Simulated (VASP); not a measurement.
Runs of VASP 6.6.1 on Eu2O3. The structure is trigonal, space group P-3m1 (No. 164). Conventional cell: a = 3.788 Å, b = 3.788 Å, c = 5.821 Å, α = 90.00°, β = 90.00°, γ = 120.00°. Around Eu (site symmetry 3m) lie 7 O at 2.27 to 2.60 Å. O (site symmetry 3m) has 4 Eu at 2.27 to 2.38 Å as nearest neighbours. O (site symmetry -3m) has 6 Eu at 2.60 Å and 6 O at 2.98 Å as nearest neighbours. Measurements of this composition are mostly on another form, of space group No. 206.

| task | level | cell | cutoff (eV) | gap on the mesh (eV) | pressure (GPa) | moment (μB) | relaxed volume (Å³/atom) | largest force (eV/Å) |
| --- | --- | --- | --- | --- | --- | --- | --- | --- |
| relaxation of cell and atoms | PBEsol+D4 | relaxed | 600 | none | 0.0 | 12.00 | 13.83 | 0.01 |
| relaxation of cell and atoms | PBEsol+rVV10 | relaxed | 600 | none | 0.0 | 12.00 | 13.93 | 0.01 |
| relaxation of cell and atoms | RPBE+D3 | relaxed | 600 | none | 0.0 | 12.00 | 14.84 | 0.01 |
| band structure | r2SCAN | as given | 520 | 0.12 | (b) | 12.00 | - | (a) |

Alike in all rows: potentials or basis VASP PAW PBE potentials, release 64 (Eu, O); spin collinear, ferromagnetic start; k mesh 6 × 6 × 4; smearing fermi-dirac 0.05 eV.

Task: Estimate the missing entries.

Result: (a) 0.12; (b) -1.4.

Caveats: the PAW data sets were made with another functional, which shifts forces and pressure a little; spin-orbit coupling is left out, which moves the levels of the heavy elements; without U or exact exchange the f levels are misplaced, which can close gaps and shift moments and volumes; pairwise dispersion overbinds metals, which lowers pressure and volume (some runs).

A k mesh can miss the band edges, and the runs leave out spin-orbit coupling on Eu.

A gap of «none» marks a metal or a gap under the smearing width.

Runs at the PBE level aren't shown here.

Cost: 4 timed runs behind this (inputs of 5 atoms) took 19 to 42 min of wall time each, on one MPI rank of Intel Xeon 6975P-C (Granite Rapids). Among them: PBEsol+D4 cell relaxation, 19 min; RPBE+D3 cell relaxation, 25 min; r2SCAN band structure, 42 min. Launch command: `mpirun -np 1 vasp_std > vasp.out`. Each time covers all that its run computed. The hosts were shared with other jobs, which can slow a run.
